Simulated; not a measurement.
TiAl (P4/mmm) as a metal

```yaml
crystal:
  lattice:
    - [2.81562, 0.00000, 0.00000]
    - [0.00000, 2.81562, 0.00000]
    - [0.00000, 0.00000, 4.05234]
  atoms:
    - { symbol: Ti, position: [0.00000, 0.00000, 0.00000] }
    - { symbol: Al, position: [0.50000, 0.50000, 0.50000] }
```

Conventional cell: a = 2.816 Å, b = 2.816 Å, c = 4.052 Å, α = 90.00°, β = 90.00°, γ = 90.00°. Around Ti (atom 1) lie 4 Ti at 2.82 Å and 8 Al at 2.84 Å. Around Al (atom 2) lie 4 Al at 2.82 Å and 8 Ti at 2.84 Å.

Unless marked otherwise, the numbers come from r²SCAN, all-electron LAPW, scalar-relativistic. k mesh 12×12×10, fine mesh 20×20×16, Fermi-Dirac smearing of 0.100 eV, basis error target 1 meV/atom. The cell was relaxed by PAW under this functional.

Levels and slopes are solved on a 20×20×16 mesh, and each state is taken as quadratic over its cell.

Task: What is the density of states at the Fermi level, and which bare Sommerfeld coefficient follows?

Result: N(E_F) = 0.774 states/eV/atom (both spins), so γ = (π²/3) k_B² N(E_F) = 1.83 mJ/(mol-atom K²) without electron-phonon or spin-fluctuation enhancement.

Task: What Drude plasma energy and σ/τ do the band velocities give?

Result: (ħω_p,α)² = (e²/ε₀VN_k) Σ_nkσ (∂E/∂k_α)² δ(E − E_F) gives ħω_p = (5.21, 5.21, 4.67) eV along x, y, z, and σ/τ = ε₀ω_p² = 5.55×10²⁰ Ω⁻¹m⁻¹s⁻¹ along x. Weighted by the density of states, the mean Fermi speed is 0.429×10⁶ m/s; the surface has an area of 16.9 Å⁻² for each spin direction.

Task: Which bands cross the Fermi level, and what do they carry?

Result: 

| band | filled part | N (states/eV/cell) | speed (10⁶ m/s) | 5th to 95th percentile | area (Å⁻²) | filling |
| --- | --- | --- | --- | --- | --- | --- |
| 1 | 1.00 | 0.0302 | 0.452 | 0.09 to 0.87 | 0.347 | nearly full |
| 2 | 0.50 | 1.47 | 0.429 | 0.27 to 0.67 | 16 | partly filled |
| 3 | 0.00 | 0.0471 | 0.417 | 0.20 to 0.76 | 0.5 | nearly empty |
| 4 | 0.00 | 0.0031 | 0.751 | 0.62 to 0.87 | 0.059 | nearly empty |

Task: Map the plane k₃ = 1/2 of the mesh: how many bands lie under the Fermi level at each point, counted from the least on the plane?

Result: k₁ runs to the right and k₂ upwards, each from −½ to ½ with 0 in the middle (the axes needn't be at right angles):
```
11111112222222111111
11111112222222111111
11111111222221111111
11111111222221111111
11111111222221111111
21111101111111011111
22211111111111111122
22222211111111122222
22222211111111122222
22222211111111122222
22222211111111122222
22222211111111122222
22211111111111111122
21111101111111011111
11111111222221111111
11111111222221111111
11111111222221111111
11111112222222111111
11111112222222111111
11111122222222211111
```

Task: On PAW files the program sums the optical response inside the mesh cells, interband lines and its own Drude term. Where does ε₁ rise through zero (a sharp plasmon if ε₂ is small there), and how much light is reflected?

Result: 

```
Fine mesh                         : 20, 20, 16
Window top                        : 30 eV
Line width                        : 0.25 eV
Drude damping                     : 0.1 eV
ε₁ rises through zero at x        : 1.7, 3.38, 4.25, 16.9 eV
ε₂ there x                        : 17.86, 10.98, 8.53, 0.17
ε₁ rises through zero at z        : 4.1, 15.86 eV
ε₂ there z                        : 6.16, 0.22
Plasma energy (x, y, z)           : 5.154, 5.154, 4.696 eV
Reflectivity at 1 eV, x-polarised : 0.6981
Reflectivity at 2 eV, x-polarised : 0.4962
Reflectivity at 3 eV, x-polarised : 0.4883
```

The plasma energy here is the program's own sum at the run's smearing; it differs from the value above by up to 1 %, through mesh and smearing.

Task: What does PAW give for the same cell?

Result: N(E_F) = 0.776 states/eV/atom and ħω_p,x = 5.21 eV.

Keep in mind: these sums move with the mesh, by several per cent and more for small sheets; frozen-core PAW files fitted under PBE, their cores solved anew for the functional of the run.

Run times: of two timed runs behind this (r2SCAN band structure; inputs of 2 atoms), the shorter needed 4.3 min of wall time and the longer 5.7 min, on one thread of Arm Neoverse V1. Launch command: `dft run input.yaml --threads 1 --pin off --max-ram 3072MiB --backend cpu --events-out ev --progress --plain --runs-dir out`. The hosts were shared with other jobs. The program was a development build.
